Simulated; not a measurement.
# Settings compared: GdSe

Input:

```yaml
crystal:
  lattice:
    - [2.91150713, 2.91150713, 5.82301425]
    - [-2.91150713, 2.91150713, 0.0]
    - [2.91150713, 2.91150713, 0.0]
  atoms:
    - { symbol: Gd, position: [0.0, 0.0, 0.0], spin: 6.7 }
    - { symbol: Gd, position: [0.5, 0.5, 0.0], spin: 6.7 }
    - { symbol: Se, position: [0.0, 0.5, 0.5] }
    - { symbol: Se, position: [0.5, 0.0, 0.5] }
kpoints:
  mp_grid: { grid: [5, 5, 5], shift: [0, 0, 0] }
magnetization:
  spin_polarized: true
scf:
  occupations: { method: fermi_dirac, width: 0.0286 }
hamiltonian:
  pseudopotentials: { kind: paw }
  xc: pbe
basis:
  ecutwfc: 420
output:
  forces: true
  stress: true
  eigenvalues: true
```

Launch command:

```bash
dft run input.yaml --threads 1 --pin off --max-ram 2560MiB --backend cpu --events-out ev --progress --plain --runs-dir out
```

Origin of the cell: a database entry, scaled a little.

Output of this run (shortened):

```
SCF iter   1: F=—  HF=-29613.536404 eV  Δρ=4.61e-2  dr2=1.17e1  dr2_m=5.01e-2  M=13.319 μB ∫|m|=13.474 μB
SCF iter   2: F=—  HF=-29611.584654 eV  Δρ=2.78e-2  dr2=4.56e0  dr2_m=2.32e-2  M=13.340 μB ∫|m|=13.488 μB  defer=76
SCF iter   3: F=—  HF=-29610.210644 eV  Δρ=1.18e-2  dr2=7.55e-1  dr2_m=6.66e-3  M=13.347 μB ∫|m|=13.490 μB  defer=78
SCF iter   4: F=—  HF=-29609.898566 eV  Δρ=6.08e-3  dr2=3.75e-2  dr2_m=4.82e-3  M=13.398 μB ∫|m|=13.550 μB  defer=73
SCF iter   5: F=—  HF=-29610.002629 eV  Δρ=5.14e-3  dr2=1.46e-2  dr2_m=7.44e-3  M=13.427 μB ∫|m|=13.613 μB  defer=71
[… 3 lines left out …]
SCF iter   9: F=—  HF=-29610.061896 eV  Δρ=2.70e-5  dr2=2.17e-6  dr2_m=1.74e-7  M=13.500 μB ∫|m|=13.722 μB  defer=71
SCF iter  10: F=—  HF=-29610.061897 eV  Δρ=1.01e-5  dr2=1.27e-7  dr2_m=3.04e-8  M=13.500 μB ∫|m|=13.723 μB  defer=71
SCF iter  11: F=—  HF=-29610.061898 eV  Δρ=2.46e-6  dr2=1.28e-8  dr2_m=5.04e-10  M=13.500 μB ∫|m|=13.723 μB  defer=71
SCF iter  12: F=-29610.061898 eV  HF=-29610.061898 eV  Δρ=4.15e-6  dr2=1.85e-8  dr2_m=3.29e-9  M=13.500 μB ∫|m|=13.723 μB
SCF iter  13: F=-29610.061898 eV  HF=-29610.061898 eV  Δρ=3.62e-7  dr2=2.59e-10  dr2_m=1.43e-11  M=13.500 μB ∫|m|=13.723 μB
SCF 1 converged in 13 iterations: F = -29610.061898 eV  dr2 = 2.59e-10
SCF converged after 13 iterations
an eigenvalue changed by more than its tolerance at an iteration that met the thresholds in force, so the SCF went on 1 time: the last check found none over its tolerance
Magnetization: 13.5001 μB (40.7501 up, 27.2499 down)
Absolute magnetization: 13.7187 μB (∫|ρ↑−ρ↓|, with the PAW one-centre terms)
Spin contamination: 0.1819 ħ² per cell (⟨S²⟩ above its minimum at these occupations)
Per-site moments (μB) at R_I (Å): [(6.748642, 1.200997), (6.748642, 1.200997), (-0.036645, 1.200997), (-0.036645, 1.200997)]
Free energy (F): -29610.061898 eV
Harris-Foulkes:  -29610.061898 eV  (|F-HF|=4.07e-10)
Internal energy: -29610.047473 eV  (E = F + TS)
E sigma→0 (E₀):  -29610.054685 eV
Entropy (-TS):   -0.014424 eV (-3.606 meV/atom)
Fermi energy:    13.920754 eV
--- Per-component energies (eV) ---
  E_band       = -645.848549
  E_kinetic    = 1041.578321
  E_local      = -8435.004621  (includes V_loc(G=0)·N_el)
  E_nonlocal   = -597.838928
  E_hartree    = 3913.846859
  E_xc         = -675.388736
  E_vxc        = -703.298656  (∫ρ·V_xc dr)
  E_paw        = -16729.097802  (= ΣΔE_a)
  E_vpaw       = 221.024082  (= ΣTr[D̂ρ^β])
  E_aug_tail   = -0.001174  (compensation charges beyond the density's cutoff)
  E_ewald      = -8128.141392
  E_smearing   = -0.014424  (= −TS)
  Σ components = -29610.061898   (vs F -29610.061898, Δ=0.00e0)
--- Forces (eV/Å), atoms counted from 1 ---
  atom   1  Gd     0.000000    -0.000000     0.000000
  atom   2  Gd    -0.000000     0.000000     0.000000
  atom   3  Se     0.000000     0.000000     0.000000
  atom   4  Se     0.000000    -0.000000     0.000000
  max |Σ_I F_I| component: 0.0 eV/Å
--- Stress (GPa, compression-positive) ---
        1.073354      -0.000000       0.000000
       -0.000000       1.073354       0.000000
        0.000000      -0.000000       1.267460
  P = ⅓ Tr σ = 1.1381 GPa (11.381 kbar)
```

The same input was run again with these changes:

1. `basis.xc_grid` default → 1; `hamiltonian.hubbard` default → { sites: [{ species: Gd, l: f, u_eff: 8.0 }], double_counting: amf }
2. `basis.ecutwfc` 420 → "14.7 Ry"
3. `accuracy` default → low; `hamiltonian.xc` pbe → revpbe; `scf.convergence.dr2_threshold` default → 1.0e-06
4. `basis.ecutwfc` 420 → "250 eV"

```csv
run,end,SCF iterations,P (GPa),max force component (eV/Å),moment (μB),ΔE(σ→0) (meV/atom)
base,converged,13,1.14,0.000,13.50,0
1,cut by time,65,–,–,–,–
2,converged,17,9.39,0.000,12.35,6826.11
3,converged,11,2.75,0.000,13.49,–
4,converged,12,4.11,0.000,13.25,1199.34
```

Energies are compared only where functional, datasets, charge and starting cell are the same.

Not properties of the system: run 2 (too coarse or loose: `basis.ecutwfc` = "14.7 Ry"), run 3 (too coarse or loose: `accuracy` = low), run 4 (too coarse or loose: `basis.ecutwfc` = "250 eV").

Caveats of the base run: f shells without a U or exact exchange are poorly placed; no spin-orbit coupling, though heavy elements are present; one start, so the magnetic state may not be the lowest; the k mesh is coarse if the cell is a metal.

Run 2: the cutoff lies below the datasets' advice.
Run 3: forces of this functional can be a tenth off on datasets made under PBE; the SCF threshold is loose for forces.
Run 4: the cutoff lies below the datasets' advice.

Time of the base run: 40 s on 1 thread of Arm Neoverse N1 (shared host), peak memory 0.53 GiB, from the program's own first density.
